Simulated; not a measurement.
Something may be wrong with this calculation of CaGe2Pd2.

The input input.yaml:

```yaml
crystal:
  lattice:
    - [-2.1545804327, 2.1545804327, 5.0560525547]
    - [2.1545804327, -2.1545804327, 5.0560525547]
    - [2.1545804327, 2.1545804327, -5.0560525547]
  atoms:
    - { symbol: Pd, position: [0.25, 0.75, 0.5] }
    - { symbol: Pd, position: [0.75, 0.25, 0.5] }
    - { symbol: Ge, position: [0.6237858, 0.6237858, 0.0] }
    - { symbol: Ge, position: [0.3762142, 0.3762142, 0.0] }
    - { symbol: Ca, position: [0.0, 0.0, 0.0] }
hamiltonian:
  xc: pbesol
  pseudopotentials: { kind: paw }
kpoints:
  mp_grid: { grid: [9, 9, 9] }
scf:
  occupations: { method: fermi_dirac, width: 0.05 }
  mixing: { algorithm: broyden, beta: 1.0, ndim: 1, preconditioner: none }
  max_iter: 75
output:
  forces: true
  stress: true
  eigenvalues: true
relax:
  f_tol: 0.01
  max_steps: 40
  cell: { stress_tol: 0.05 }
```

Potentials or basis: built-in PAW.

The run is started by

```sh
$ dft run input.yaml --threads 2 --pin off --max-ram 5632MiB --backend cpu --events-out ev --progress --plain --runs-dir out
```

Output:

```text
Warning: RAYON_NUM_THREADS=2 ignored (pool sized by the plan → 2); use --threads N
The last accepted step is kept in <dir> (removed where the run ends without a failure and the disk answers)
Engine: dft, x86_64-unknown-linux-gnu
Pseudopotentials: kind: paw
Pseudopotential: Pd, paw, valence charge 18, recommended cutoff 420 eV (normal), Pd.paw
Pseudopotential: Ge, paw, valence charge 14, recommended cutoff 420 eV (normal), Ge.paw
Pseudopotential: Ca, paw, valence charge 10, recommended cutoff 420 eV (normal), Ca.paw
Functional definition: PBEsol
  exchange = pbesol_x
  correlation = pbesol_c
[... 221 lines left out ...]
SCF iter  28: F=—  HF=-24117.766929 eV  |F-HF|=—  |Δ(HF+E_count)|=   1.36e-7  Δρ=2.86e-5  dr2=1.80e-6  ethr=9.33e-11  ⟨swp⟩=3.0  Hψ=7200  notcnv=0  κ⁻¹=1.0e0(r=1)
SCF iter  29: F=—  HF=-24117.766929 eV  |F-HF|=—  |Δ(HF+E_count)|=   1.40e-7  Δρ=2.79e-5  dr2=1.10e-6  ethr=9.33e-11  ⟨swp⟩=3.0  Hψ=7271  notcnv=0  κ⁻¹=1.0e0(r=1)
SCF iter  30: F=—  HF=-24117.766931 eV  |F-HF|=—  |Δ(HF+E_count)|=   1.66e-6  Δρ=8.80e-5  dr2=1.24e-5  ethr=9.33e-11  ⟨swp⟩=3.0  Hψ=7220  notcnv=0  κ⁻¹=1.0e0(r=1)
SCF iter  31: F=—  HF=-24117.766929 eV  |F-HF|=—  |Δ(HF+E_count)|=   1.48e-6  Δρ=2.83e-5  dr2=1.68e-6  ethr=9.33e-11  ⟨swp⟩=3.0  Hψ=7270  notcnv=0  κ⁻¹=1.0e0(r=1)
SCF iter  32: F=—  HF=-24117.766929 eV  |F-HF|=—  |Δ(HF+E_count)|=   1.86e-7  Δρ=3.27e-5  dr2=1.68e-6  ethr=9.33e-11  ⟨swp⟩=3.0  Hψ=7295  notcnv=0  κ⁻¹=1.0e0(r=1)
SCF iter  33: F=—  HF=-24117.766930 eV  |F-HF|=—  |Δ(HF+E_count)|=   8.18e-7  Δρ=7.71e-5  dr2=9.66e-6  ethr=9.33e-11  ⟨swp⟩=3.0  Hψ=7235  notcnv=0  κ⁻¹=1.0e0(r=1)
SCF iter  34: F=—  HF=-24117.766930 eV  |F-HF|=—  |Δ(HF+E_count)|=   1.80e-7  Δρ=4.83e-5  dr2=4.56e-6  ethr=9.33e-11  ⟨swp⟩=3.0  Hψ=7335  notcnv=0  κ⁻¹=1.0e0(r=1)
SCF iter  35: F=—  HF=-24117.766930 eV  |F-HF|=—  |Δ(HF+E_count)|=   3.80e-7  Δρ=3.99e-5  dr2=2.52e-6  ethr=9.33e-11  ⟨swp⟩=4.0  Hψ=8821  notcnv=0  κ⁻¹=1.0e0(r=1)
SCF iter  36: F=—  HF=-24117.766933 eV  |F-HF|=—  |Δ(HF+E_count)|=   3.80e-6  Δρ=1.33e-4  dr2=2.85e-5  ethr=9.33e-11  ⟨swp⟩=2.0  Hψ=13044  notcnv=0
Mixer restart at iter 36: flushing history
iteration 36: the SCF's residuals had fallen too slowly under its mixing. It goes on by minimising its free energy, and can end on another state than longer mixing would; under `scf.algorithm: density_mixing` no SCF does so, but by `scf.convergence.dm_fallback`
```

Task: Diagnose the run.

Result: The run was cut off at its time limit. The input holds a flaw that was put in on purpose: mixing far too strong (scf.mixing = algorithm broyden, beta 1.0, ndim 1, preconditioner none).

Of two timed runs behind this (inputs of 5 atoms; 1 unconverged or failed), the shorter lasted 46 s of wall time and the longer 4 min, on 2 threads of Intel Xeon Platinum 8259CL (Skylake/Cascade Lake). The hosts were shared, and the program was a development build.
